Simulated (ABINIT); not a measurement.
# Ir (Fm-3m) in ABINIT: settings compared

One crystal, Ir, is run at these levels: rPW86PBE, RPBE; tasks: band structure, equation of state.

Program: ABINIT 10.8.3 (patched build). These are calculated values, not measurements. Logs are shortened: lines on timing, memory, paths and dates and some standing lists are left out, and cuts for length are marked. The log counts tension as positive stress, the text compression.

## 1. The structure

The structure is cubic, space group Fm-3m (No. 225). Conventional cell: a = 3.831 Å, b = 3.831 Å, c = 3.831 Å, α = 90.00°, β = 90.00°, γ = 90.00°. Around Ir (site symmetry m-3m) lie 12 Ir at 2.71 Å.

## 2. Band structure, rPW86PBE, spin-orbit coupling, no magnetisation

The input, run.abi:

```
# Datasets: ground state, then fixed potential
ndtset 2

# Pseudopotentials
pp_dirpath "./"
pseudos "Ir.GGA_PBE-JTH.xml"

# Structure
acell 3*1.0 Angstrom
rprim
     0.0000000000     1.9156000000     1.9156000000
     1.9156000000     0.0000000000     1.9156000000
     1.9156000000     1.9156000000     0.0000000000
ntypat 1
znucl 77
natom 1
typat 1
xred
     0.0000000000     0.0000000000     0.0000000000

# Plane-wave basis
ecut 462.593566 eV
pawecutdg 34.0

# Exchange and correlation
ixc -144130

# Bands and occupations
occopt 3
tsmear 0.00183747

# Spin
nspinor 2
nspden 1
pawspnorb 1

# SCF cycle
nstep 100

# Output
iomode 3
prtwf 0
prteig 0
prtebands 0
prtden1 1

# Dataset 1
kptopt1 4
ngkpt1 12 12 12
nshiftk1 1
shiftk1 0.0 0.0 0.0
nband1 24
tolvrs1 1.0e-9

# Dataset 2: bands along G-X-W-K-G-L-U-W-L-K
iscf2 -2
getden2 1
nband2 32
nbdbuf2 2
tolwfr2 1.0e-12
kptopt2 -9
ndivsm2 6
prteig2 1
kptbounds2
     0.0000000000     0.0000000000     0.0000000000
     0.5000000000     0.0000000000     0.5000000000
     0.5000000000     0.2500000000     0.7500000000
     0.3750000000     0.3750000000     0.7500000000
     0.0000000000     0.0000000000     0.0000000000
     0.5000000000     0.5000000000     0.5000000000
     0.6250000000     0.2500000000     0.6250000000
     0.5000000000     0.2500000000     0.7500000000
     0.5000000000     0.5000000000     0.5000000000
     0.3750000000     0.3750000000     0.7500000000
```

Potentials or basis: JTH PAW PBE v2.0.

Run with:

```sh
$ abinit run.abi > log 2>&1
```

run.abo:

```text
.Version 10.8.3 of ABINIT
 DATASET    1 : space group F4 3 2 (#209); Bravais cF (face-center cubic)
================================================================================
 Values of the parameters that define the memory need for DATASET  1.
     intxc =       0    ionmov =       0      iscf =      17    lmnmax =      18
     lnmax =       6     mgfft =      20  mpssoang =       3    mqgrid =    3001
     natom =       1  nloc_mem =       2    nspden =       1   nspinor =       2
    nsppol =       1      nsym =      24    n1xccc =       1    ntypat =       1
    occopt =       3   xclevel =       2
       mpw =         332          nfft =        8000          nkpt =          88
 PAW method is used; the additional fine FFT grid is defined by:
   mgfftf=        30    nfftf =     27000
================================================================================
================================================================================

 DATASET    2 : space group F4 3 2 (#209); Bravais cF (face-center cubic)
================================================================================
 Values of the parameters that define the memory need for DATASET  2.
     intxc =       0    ionmov =       0      iscf =      -2    lmnmax =      18
     lnmax =       6     mgfft =      20  mpssoang =       3    mqgrid =    3001
     natom =       1  nloc_mem =       2    nspden =       1   nspinor =       2
    nsppol =       1      nsym =      24    n1xccc =       1    ntypat =       1
    occopt =       3   xclevel =       2
       mpw =         332          nfft =        8000          nkpt =         103
 PAW method is used; the additional fine FFT grid is defined by:
   mgfftf=        30    nfftf =     27000
================================================================================
================================================================================

--------------------------------------------------------------------------------
------------- Echo of variables that govern the present computation ------------
--------------------------------------------------------------------------------
 -outvars: echo values of preprocessed input variables --------
            acell      1.8897261259E+00  1.8897261259E+00  1.8897261259E+00 Bohr
              amu      1.92220000E+02
             ecut      1.70000000E+01 Hartree
           getden1          0
           getden2          1
             iscf1         17
             iscf2         -2
                       outvar_i_n : Printing only first  50 k-points.
              ixc     -144130
           jdtset        1    2
                       outvar_i_n : Printing only first  50 k-points.
           kptopt1          4
           kptopt2         -9
         kptrlatt       12    0    0      0   12    0      0    0   12
          kptrlen1     6.14327476E+01
          kptrlen2     3.00000000E+01
            natom           1
            nband1         24
            nband2         32
           nbdbuf1          0
           nbdbuf2          2
           ndtset           2
           ndivsm1          0
           ndivsm2          6
            ngfft          20      20      20
          ngfftdg          30      30      30
             nkpt1         88
             nkpt2        103
          nspinor           2
            nstep         100
             nsym          24
           ntypat           1
                       prtocc : prtvol=0, do not print more k-points.
           occopt           3
        pawcpxocc           2
        pawecutdg      3.40000000E+01 Hartree
[... 241 lines left out ...]
         ecut(hartree)=     17.000   => boxcut(ratio)=   2.10485

 Fine grid specifications (used for densities):

 getcut: wavevector=  0.0000  0.0000  0.0000  ngfft=  30  30  30
         ecut(hartree)=     34.000   => boxcut(ratio)=   2.23501

 getcut : COMMENT -
  Note that boxcut > 2.2 ; recall that boxcut=Gcut(box)/Gcut(sphere) = 2
  is sufficient for exact treatment of convolution.
  Such a large boxcut is a waste : you could raise ecut
  e.g. ecut=   42.459894 Hartrees makes boxcut=2

--------------------------------------------------------------------------------

================================================================================
 Non-SCF case, kpt    1 (  0.00000  0.00000  0.00000), residuals and eigenvalues=
  2.15E-13  3.68E-13  2.36E-13  3.78E-13  1.55E-13  2.56E-13  2.52E-13  4.78E-13
  5.27E-13  9.94E-13  2.38E-13  7.86E-13  3.61E-13  9.69E-13  3.44E-13  8.07E-13
  4.32E-13  6.71E-13  3.68E-13  9.42E-13  3.20E-13  5.53E-13  3.45E-13  5.39E-13
  5.42E-13  6.60E-13  1.51E-13  8.88E-13  8.76E-13  4.92E-13  1.53E-04  5.10E-04
 -1.5494E+00 -1.5494E+00 -1.0974E+00 -1.0974E+00 -1.0974E+00 -1.0974E+00
  1.6628E-01  1.6628E-01  4.1920E-01  4.1920E-01  4.1920E-01  4.1920E-01
  4.4946E-01  4.4946E-01  5.3584E-01  5.3584E-01  5.3584E-01  5.3584E-01
  8.3842E-01  8.3842E-01  1.0769E+00  1.0769E+00  1.2691E+00  1.2691E+00
  1.2906E+00  1.2906E+00  1.2906E+00  1.2906E+00  1.4878E+00  1.4878E+00
  1.8170E+00  1.8190E+00
 Non-SCF case, kpt    2 (  0.02941  0.00000  0.02941), residuals and eigenvalues=
  2.36E-13  9.43E-13  6.06E-13  8.25E-13  7.16E-13  5.57E-13  2.08E-13  4.86E-13
[... 1106 lines left out ...]
  8.4127E-01  8.4127E-01  8.7431E-01  8.7431E-01  1.0111E+00  1.0111E+00
  1.1776E+00  1.1776E+00  1.3243E+00  1.3243E+00  1.5919E+00  1.5919E+00
  1.6078E+00  1.6078E+00
 Non-SCF case, kpt  103 (  0.37500  0.37500  0.75000), residuals and eigenvalues=
  1.20E-13  5.32E-13  4.05E-13  5.98E-13  3.65E-13  6.58E-13  3.25E-13  7.44E-13
  3.48E-13  7.64E-13  4.28E-13  9.80E-13  3.39E-13  6.86E-13  2.30E-13  8.83E-13
  2.26E-13  5.45E-13  5.19E-13  9.71E-13  3.37E-13  9.16E-13  2.88E-13  6.85E-13
  3.31E-13  7.19E-13  8.49E-13  7.43E-13  4.30E-13  6.51E-13  9.24E-13  2.37E-10
 -1.5580E+00 -1.5580E+00 -1.1248E+00 -1.1248E+00 -1.1136E+00 -1.1136E+00
  3.1710E-01  3.1710E-01  3.5371E-01  3.5371E-01  4.6660E-01  4.6660E-01
  5.4266E-01  5.4266E-01  6.0208E-01  6.0208E-01  8.0211E-01  8.0211E-01
  8.4174E-01  8.4174E-01  8.6569E-01  8.6569E-01  1.0034E+00  1.0034E+00
  1.1530E+00  1.1530E+00  1.3451E+00  1.3451E+00  1.5927E+00  1.5927E+00
  1.6020E+00  1.6020E+00

--- !ResultsGS
iteration_state: {dtset: 2, }
comment   : Summary of ground state results
lattice_vectors:
- [  0.0000000,   3.6199594,   3.6199594, ]
- [  3.6199594,   0.0000000,   3.6199594, ]
- [  3.6199594,   3.6199594,   0.0000000, ]
lattice_lengths: [   5.11940,    5.11940,    5.11940, ]
lattice_angles: [ 60.000,  60.000,  60.000, ] # degrees, (23, 13, 12)
lattice_volume:   9.4872661E+01
convergence: {deltae:  0.000E+00, res2:  0.000E+00, residm:  9.991E-13, diffor:  0.000E+00, }
etotal    :  -7.70494614E+01
entropy   :   0.00000000E+00
fermie    :   5.80951665E-01
cartesian_stress_tensor: null
pressure_GPa: null
xred      :
- [  0.0000E+00,   0.0000E+00,   0.0000E+00, Ir]
cartesian_forces: null
force_length_stats: {min: null, max: null, mean: null, }
...

 Integrated electronic density in atomic spheres:
 ------------------------------------------------
 Atom  Sphere_radius  Integrated_density
    1        2.51066         13.64016126

================================================================================

 ----iterations are completed or convergence reached----

 Mean square residual over all n,k,spin=   49.907E-14; max=  99.910E-14
 reduced coordinates (array xred) for    1 atoms
       0.000000000000      0.000000000000      0.000000000000

 cartesian coordinates (angstrom) at end:
    1      0.00000000000000     0.00000000000000     0.00000000000000
 length scales=  1.889726125908  1.889726125908  1.889726125908 bohr
              =  1.000000000000  1.000000000000  1.000000000000 angstroms
 Eigenvalues (hartree) for nkpt= 103  k points:
 kpt#   1, nband= 32, wtk=  1.00000, kpt=  0.0000  0.0000  0.0000 (reduced coord)
  -1.54944   -1.54944   -1.09738   -1.09738   -1.09738   -1.09738    0.16628    0.16628
   0.41920    0.41920    0.41920    0.41920    0.44946    0.44946    0.53584    0.53584
   0.53584    0.53584    0.83842    0.83842    1.07689    1.07689    1.26906    1.26906
   1.29055    1.29055    1.29055    1.29055    1.48781    1.48781    1.81700    1.81903
 kpt#   2, nband= 32, wtk=  1.00000, kpt=  0.0294  0.0000  0.0294 (reduced coord)
  -1.54952   -1.54952   -1.09766   -1.09766   -1.09751   -1.09751    0.16823    0.16823
   0.41859    0.41859    0.42012    0.42012    0.44973    0.44973    0.53421    0.53421
   0.53634    0.53634    0.83842    0.83842    1.08031    1.08031    1.26767    1.26767
   1.28709    1.28709    1.29178    1.29178    1.49997    1.49997    1.77184    1.77249
 kpt#   3, nband= 32, wtk=  1.00000, kpt=  0.0588  0.0000  0.0588 (reduced coord)
  -1.54974   -1.54974   -1.09847   -1.09847   -1.09788   -1.09788    0.17403    0.17403
   0.41633    0.41633    0.42286    0.42286    0.45106    0.45106    0.52947    0.52947
   0.53787    0.53787    0.83854    0.83854    1.09043    1.09043    1.26044    1.26044
   1.28316    1.28316    1.29531    1.29531    1.53259    1.53259    1.71904    1.71906
 kpt#   4, nband= 32, wtk=  1.00000, kpt=  0.0882  0.0000  0.0882 (reduced coord)
  -1.55011   -1.55011   -1.09978   -1.09978   -1.09849   -1.09849    0.18354    0.18354
[... 484 lines left out ...]
  -1.55774   -1.55774   -1.12440   -1.12440   -1.11248   -1.11248    0.32769    0.32769
   0.37108    0.37108    0.44176    0.44176    0.51723    0.51723    0.59593    0.59593
   0.78640    0.78640    0.83927    0.83927    0.86295    0.86295    1.04044    1.04044
   1.20301    1.20301    1.29660    1.29660    1.59164    1.59164    1.59735    1.59735
 kpt# 102, nband= 32, wtk=  1.00000, kpt=  0.3875  0.3875  0.7250 (reduced coord)
  -1.55792   -1.55792   -1.12453   -1.12453   -1.11327   -1.11327    0.32261    0.32261
   0.36262    0.36262    0.45353    0.45353    0.53171    0.53171    0.59745    0.59745
   0.79237    0.79237    0.84127    0.84127    0.87431    0.87431    1.01106    1.01106
   1.17759    1.17759    1.32430    1.32430    1.59188    1.59188    1.60780    1.60780
 kpt# 103, nband= 32, wtk=  1.00000, kpt=  0.3750  0.3750  0.7500 (reduced coord)
  -1.55803   -1.55803   -1.12477   -1.12477   -1.11355   -1.11355    0.31710    0.31710
   0.35371    0.35371    0.46660    0.46660    0.54266    0.54266    0.60208    0.60208
   0.80211    0.80211    0.84174    0.84174    0.86569    0.86569    1.00341    1.00341
   1.15297    1.15297    1.34510    1.34510    1.59268    1.59268    1.60202    1.60202

== END DATASET(S) ==============================================================
================================================================================

 -outvars: echo values of variables after computation  --------
            acell      1.8897261259E+00  1.8897261259E+00  1.8897261259E+00 Bohr
           etotal1    -7.7049461426E+01
            fcart1    -0.0000000000E+00 -0.0000000000E+00 -0.0000000000E+00
            rprim      0.0000000000E+00  1.9156000000E+00  1.9156000000E+00
                       1.9156000000E+00  0.0000000000E+00  1.9156000000E+00
                       1.9156000000E+00  1.9156000000E+00  0.0000000000E+00
           strten1    -1.0147006067E-03 -1.0147006067E-03 -1.0147006067E-03
                       0.0000000000E+00  0.0000000000E+00  0.0000000000E+00
 Calculation completed.
```

Run time: 75 s. Hardware: 1 thread of Arm Neoverse V2, shared host; peak memory 0.12 GiB.

What came out:

```yaml
Free_energy: -2096.6227 eV
Pressure: 29.9 GPa
Band_gap_on_the_k_mesh: none (metal or under the smearing width)
Valence_electrons_inside_the_program's_atomic_spheres: Ir 13.64 (radii [1.3286] Å)
```

Levels at the corners of the path, in eV from the Fermi level:
| point | band 12 | band 13 | band 14 | band 15 | band 16 | band 17 |
| --- | --- | --- | --- | --- | --- | --- |
| Γ | -4.40 | -3.58 | -3.58 | -1.23 | -1.23 | -1.23 |
| X | 0.57 | 1.04 | 1.04 | 1.51 | 1.51 | 1.92 |
| W | -5.09 | -1.91 | -1.91 | 1.41 | 1.41 | 6.88 |
| K | -3.11 | -1.04 | -1.04 | 0.57 | 0.57 | 6.02 |
| Γ | -4.40 | -3.58 | -3.58 | -1.23 | -1.23 | -1.23 |
| L | -3.77 | -0.80 | -0.80 | 0.51 | 0.51 | 1.09 |
| U | -3.11 | -1.04 | -1.04 | 0.57 | 0.57 | 6.02 |
| W | -5.09 | -1.91 | -1.91 | 1.41 | 1.41 | 6.88 |
| L | -3.77 | -0.80 | -0.80 | 0.51 | 0.51 | 1.09 |
| K | -3.11 | -1.04 | -1.04 | 0.57 | 0.57 | 6.02 |

Caveat: the pressure on the cell as given is tens of GPa; the PAW data sets were made with another functional, which shifts forces and pressure a little.

## 3. Equation of state, RPBE

The input, run.abi:

```
# Datasets: one volume each
ndtset 7
getwfk -1
scalecart1 3*0.9795861087
scalecart2 3*0.9864848297
scalecart3 3*0.9932883884
scalecart4 3*1.0000000000
scalecart5 3*1.0066227096
scalecart6 3*1.0131594038
scalecart7 3*1.0196128224

# Pseudopotentials
pp_dirpath "./"
pseudos "Ir.GGA_PBE-JTH.xml"

# Structure
acell 3*1.0
rprim
     0.0000000000     3.6199593643     3.6199593643
     3.6199593643     0.0000000000     3.6199593643
     3.6199593643     3.6199593643     0.0000000000
ntypat 1
znucl 77
natom 1
typat 1
xred
     0.0000000000     0.0000000000     0.0000000000

# Plane-wave basis
ecut 17.0
pawecutdg 34.0

# k points
kptopt 1
ngkpt 12 12 12
nshiftk 1
shiftk 0.0 0.0 0.0

# Exchange and correlation
ixc 15

# Bands and occupations
nband 12
occopt 3
tsmear 0.05 eV

# SCF cycle
nstep 100
tolvrs 1.0e-9

# Output
iomode 3
prtwf 1
prtden 0
prteig 0
prtebands 0
enunit 1
```

Potentials or basis: JTH PAW PBE v2.0.

Run with:

```sh
$ abinit run.abi > log 2>&1
```

run.abo:

```text
.Version 10.8.3 of ABINIT
 DATASET    1 : space group Fm -3 m (#225); Bravais cF (face-center cubic)
================================================================================
 Values of the parameters that define the memory need for DATASET  1.
     intxc =       0    ionmov =       0      iscf =      17    lmnmax =      18
     lnmax =       6     mgfft =      20  mpssoang =       3    mqgrid =    3001
     natom =       1  nloc_mem =       2    nspden =       1   nspinor =       1
    nsppol =       1      nsym =      48    n1xccc =       1    ntypat =       1
    occopt =       3   xclevel =       2
       mpw =         310          nfft =        8000          nkpt =          72
 PAW method is used; the additional fine FFT grid is defined by:
   mgfftf=        30    nfftf =     27000
================================================================================
================================================================================
[... 71 lines left out ...]
 DATASET    7 : space group Fm -3 m (#225); Bravais cF (face-center cubic)
================================================================================
 Values of the parameters that define the memory need for DATASET  7.
     intxc =       0    ionmov =       0      iscf =      17    lmnmax =      18
     lnmax =       6     mgfft =      20  mpssoang =       3    mqgrid =    3001
     natom =       1  nloc_mem =       2    nspden =       1   nspinor =       1
    nsppol =       1      nsym =      48    n1xccc =       1    ntypat =       1
    occopt =       3   xclevel =       2
       mpw =         347          nfft =        8000          nkpt =          72
 PAW method is used; the additional fine FFT grid is defined by:
[... 1338 lines left out ...]

 -outvars: echo values of variables after computation  --------
            acell      1.0000000000E+00  1.0000000000E+00  1.0000000000E+00 Bohr
           etotal1    -7.6952752498E+01
           etotal2    -7.6955272795E+01
           etotal3    -7.6957117712E+01
           etotal4    -7.6958368006E+01
           etotal5    -7.6959087962E+01
           etotal6    -7.6959330716E+01
           etotal7    -7.6959155649E+01
            fcart1    -0.0000000000E+00 -0.0000000000E+00 -0.0000000000E+00
            fcart2    -0.0000000000E+00 -0.0000000000E+00 -0.0000000000E+00
            fcart3    -0.0000000000E+00 -0.0000000000E+00 -0.0000000000E+00
            fcart4    -0.0000000000E+00 -0.0000000000E+00 -0.0000000000E+00
            fcart5    -0.0000000000E+00 -0.0000000000E+00 -0.0000000000E+00
            fcart6    -0.0000000000E+00 -0.0000000000E+00 -0.0000000000E+00
            fcart7    -0.0000000000E+00 -0.0000000000E+00 -0.0000000000E+00
            rprim1     0.0000000000E+00  3.5460619073E+00  3.5460619073E+00
                       3.5460619073E+00  0.0000000000E+00  3.5460619073E+00
                       3.5460619073E+00  3.5460619073E+00  0.0000000000E+00
[... 17 lines left out ...]
                       3.6909569844E+00  3.6909569844E+00  0.0000000000E+00
           strten1    -1.5146527622E-03 -1.5146527622E-03 -1.5146527622E-03
                       0.0000000000E+00  0.0000000000E+00  0.0000000000E+00
           strten2    -1.1365477815E-03 -1.1365477815E-03 -1.1365477815E-03
                       0.0000000000E+00  0.0000000000E+00  0.0000000000E+00
           strten3    -8.0357609091E-04 -8.0357609091E-04 -8.0357609091E-04
                       0.0000000000E+00  0.0000000000E+00  0.0000000000E+00
           strten4    -5.0808944419E-04 -5.0808944419E-04 -5.0808944419E-04
                       0.0000000000E+00  0.0000000000E+00  0.0000000000E+00
           strten5    -2.4407221654E-04 -2.4407221654E-04 -2.4407221654E-04
                       0.0000000000E+00  0.0000000000E+00  0.0000000000E+00
           strten6    -7.3008395512E-06 -7.3008395512E-06 -7.3008395512E-06
                       0.0000000000E+00  0.0000000000E+00  0.0000000000E+00
           strten7     1.9865858297E-04  1.9865858297E-04  1.9865858297E-04
                       0.0000000000E+00  0.0000000000E+00  0.0000000000E+00
 Calculation completed.
```

Run time: 38 s. Hardware: 1 thread of Arm Neoverse V2, shared host; peak memory 0.13 GiB.

Results:

```yaml
Equilibrium_volume: 14.64 Å³/atom
Bulk_modulus: 337 GPa
Pressure_derivative_of_the_bulk_modulus: 5.1
```

Energy against volume, from the lowest point:
```
volume (Å³/atom)  energy (meV/atom)
          13.215             179.00
          13.496             110.42
          13.778              60.22
          14.059              26.20
          14.340               6.61
          14.621               0.00
          14.902               4.76
```

Caveat: pressures at fixed basis lie under the slope of the energies; the PAW data sets were made with another functional, which shifts forces and pressure a little; the atomic spheres overlap.
